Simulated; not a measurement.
Input and command of a plane-wave DFT calculation:

```yaml
crystal:
  lattice:
    - [4.9628519546, -0.0422006098, 0.0096961776]
    - [-2.5179727775, 4.4125756772, -0.0545377864]
    - [0.0106403116, -0.0629635935, 5.5843437064]
  atoms:
    - { symbol: Si, position: [0.4715316744, -0.0599340898, 0.3207100101] }
    - { symbol: Si, position: [-0.0393345652, 0.4101911075, 0.6393614202] }
    - { symbol: Si, position: [0.5550226302, 0.5682254917, 0.0041857466] }
    - { symbol: O, position: [0.4221071409, 0.2731347367, 0.2399288562] }
    - { symbol: O, position: [0.7044506698, 0.1577533085, 0.5367996796] }
    - { symbol: O, position: [0.8778455521, 0.5731829865, 0.8803900093] }
    - { symbol: O, position: [0.2381280261, 0.4587626627, 0.7745000157] }
    - { symbol: O, position: [0.1345197494, 0.71143946, 0.4496188803] }
    - { symbol: O, position: [0.6357291223, 0.9072443362, 0.1545053821] }
basis:
  ecutwfc: 420
kpoints:
  mp_grid: { grid: [6, 6, 4] }
hamiltonian:
  xc: pbe
scf:
  occupations: { method: gaussian, width: 0.05 }
output:
  forces: true
  stress: true
  eigenvalues: true
  write_density: true
  write_potential: true
  elf: true
  volumetric_format: npy
```

```bash
dft run input.yaml --threads 2 --pin off --max-ram 5120MiB --backend cpu --events-out ev --progress --plain --runs-dir out
```

Processor: Intel(R) Xeon(R) Processor @ 2.50GHz (Skylake/Cascade Lake), 2 threads, on a host shared with other jobs.

Estimate time, memory and problem size.

About 42 s on 2 threads of Intel(R) Xeon(R) Processor @ 2.50GHz (Skylake/Cascade Lake), on a shared host, peak memory 0.52 GiB. It solves 33 bands at 76 k points (the mesh reduced by symmetry) with about 2405 plane waves, in 8 SCF iterations.
